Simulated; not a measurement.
## SiGe: convergence with n extra bands

Input of the first run (n extra bands 1); the others differ in this setting and in those tied to it:

The input input.yaml:

```yaml
crystal:
  lattice:
    - [3.9044512986, 0.0, 0.0]
    - [-1.9522256493, 3.3813540124, 0.0]
    - [0.0, 0.0, 6.450783]
  atoms:
    - { symbol: Ge, position: [0.31957, 0.658137, -0.005374] }
    - { symbol: Ge, position: [0.656959, 0.328743, 0.501293] }
    - { symbol: Si, position: [0.34568, 0.672794, 0.375558] }
    - { symbol: Si, position: [0.686218, 0.339749, 0.869655] }
hamiltonian:
  xc: r2scan
  pseudopotentials: { kind: paw, level: accurate }
kpoints:
  mp_grid: { grid: [6, 6, 3] }
scf:
  occupations: { method: cold, width: 0.1 }
  n_extra_bands: 1
output:
  forces: true
  stress: true
  eigenvalues: true
```

Potentials or basis: built-in PAW earlier set.

Run with:

```bash
$ dft run input.yaml --threads 2 --pin off --max-ram 5632MiB --backend cpu --events-out ev --progress --plain --runs-dir out
```

The cell isn't the ideal one: atoms moved at random, drawn with an rms of 0.05 Å.

The cell comes from a database or a generator and needn't be the stable form of this composition.

Hardware: 2 threads of Arm Neoverse V1, with other jobs on the host.

```csv
n extra bands,"energy less the tightest run, at zero smearing (meV/atom)",SCF cycles,CPU time (s),peak memory (GiB)
1,0.00,10,44,0.58
2,0.00,10,45,0.58
4,0.00,10,46,0.59
8,0.00,10,52,0.6
16,0.00,10,63,0.65
32,0.00,10,76,0.73
```

Against the tightest run, the energy stays within 1 meV/atom from 1 on. The tightest run that finished is the yardstick and may itself not be fully converged.

Caveat, for the tightest run too: odd divisions of the mesh miss points on the zone boundary, where band edges often lie, so the gap on the mesh can be too wide.
